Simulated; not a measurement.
# LuPd3: elastic constants

This session takes LuPd3 and sets out to find the equilibrium cell, tighten the relaxation for response calculations and get the elastic tensor.

Program: an electronic-structure code. Level of theory: DFT PBE, scalar-relativistic, plane waves, PAW. These are calculated values, not measurements.

## Step 1: The structure to begin with

It takes space group Pm-3m (No. 221, cubic). Conventional cell: a = 4.029 Å, b = 4.029 Å, c = 4.029 Å, α = 90.00°, β = 90.00°, γ = 90.00°. Lu (site symmetry m-3m) has 12 Pd at 2.85 Å as nearest neighbours. Pd (site symmetry 4/mmm) is surrounded by 4 Lu at 2.85 Å and 8 Pd at 2.85 Å.

Coordinates:

```cif
data_structure
_symmetry_space_group_name_H-M 'P 1'
_symmetry_Int_Tables_number 1
_cell_length_a 4.0290
_cell_length_b 4.0290
_cell_length_c 4.0290
_cell_angle_alpha 90.000
_cell_angle_beta 90.000
_cell_angle_gamma 90.000
_cell_volume 65.40
loop_
_atom_site_label
_atom_site_type_symbol
_atom_site_fract_x
_atom_site_fract_y
_atom_site_fract_z
_atom_site_occupancy
Lu1 Lu 0.00000 0.00000 0.00000 1
Pd1 Pd 0.00000 0.50000 0.50000 1
Pd2 Pd 0.50000 0.00000 0.50000 1
Pd3 Pd 0.50000 0.50000 0.00000 1
```

Source of the structure: the Crystallography Open Database.

## Step 2: Quick check of gap, pressure and forces

File input.yaml:

```yaml
crystal:
  lattice:
    - [4.029, 0.0, 0.0]
    - [0.0, 4.029, 0.0]
    - [0.0, 0.0, 4.029]
  atoms:
    - { symbol: Lu, position: [0.0, 0.0, 0.0] }
    - { symbol: Pd, position: [0.0, 0.5, 0.5] }
    - { symbol: Pd, position: [0.5, 0.0, 0.5] }
    - { symbol: Pd, position: [0.5, 0.5, 0.0] }
basis:
  ecutwfc: 420
kpoints:
  mp_grid: { grid: [4, 4, 4] }
hamiltonian:
  xc: pbe
scf:
  occupations: { method: gaussian, width: 0.1 }
output:
  forces: true
  stress: true
  eigenvalues: true
```

Command:

```bash
$ dft run input.yaml --threads 2 --pin off --max-ram 5120MiB --backend cpu --events-out ev --progress --plain --runs-dir out
```

Log, cut to the lines that bear on the results:

```text
Warning: RAYON_NUM_THREADS=2 ignored (pool sized by the plan → 2); use --threads N
[...]
Pseudopotentials: kind: paw
Pseudopotential: Lu, paw, valence charge 25, recommended cutoff 420 eV (normal), Lu.paw
Pseudopotential: Pd, paw, valence charge 18, recommended cutoff 420 eV (normal), Pd.paw
Functional definition: PBE
[...]
Crystal: 4 atoms, lattice volume = 65.402 Å³
Basis set: ecut = 420 eV, 1309 PW (Γ), exchange–correlation on 54×54×54 points (8 copies of the dense FFT grid, shifted against one another)
Bands: 48, of which v1, the nominal top of the filled ones, is band 40 counted from 1 (39 counted from 0)
Symmetry: 48 space group operations
Space group: Pm-3m (ITA 221), of the structure as read, at distance tolerance 4.0e-5 Å
[...]
SCF converged after 7 iterations
Free energy (F): -35654.475666 eV
[...]
E sigma→0 (E₀):  -35654.470788 eV
Entropy (-TS):   -0.009756 eV (-2.439 meV/atom)
Fermi energy:    19.692048 eV
[...]
--- Forces (eV/Å), atoms counted from 1 ---
  atom   1  Lu     0.00000000    -0.00000000     0.00000000
  atom   2  Pd     0.00000000     0.00000000     0.00000000
  atom   3  Pd    -0.00000000    -0.00000000    -0.00000000
  atom   4  Pd    -0.00000000     0.00000000    -0.00000000
[...]
--- Stress (GPa, compression-positive) ---
        6.779413       0.000000       0.000000
        0.000000       6.779413       0.000000
        0.000000       0.000000       6.779413
  P = ⅓ Tr σ = 6.7794 GPa (67.794 kbar)
--- Band table (eV; the first three rows and the last of 10) ---
[...]
```

Run time: 1.7 s. Hardware: 2 threads of AMD EPYC 9R14 (Zen 4), shared host; peak memory 0.39 GiB.

From the probe: pressure 6.8 GPa, largest force 0.00 eV/Å, gap on this mesh none (metal). The gap decides the next run's mesh: 10×10×10 points.

[end of part 1 of 4]
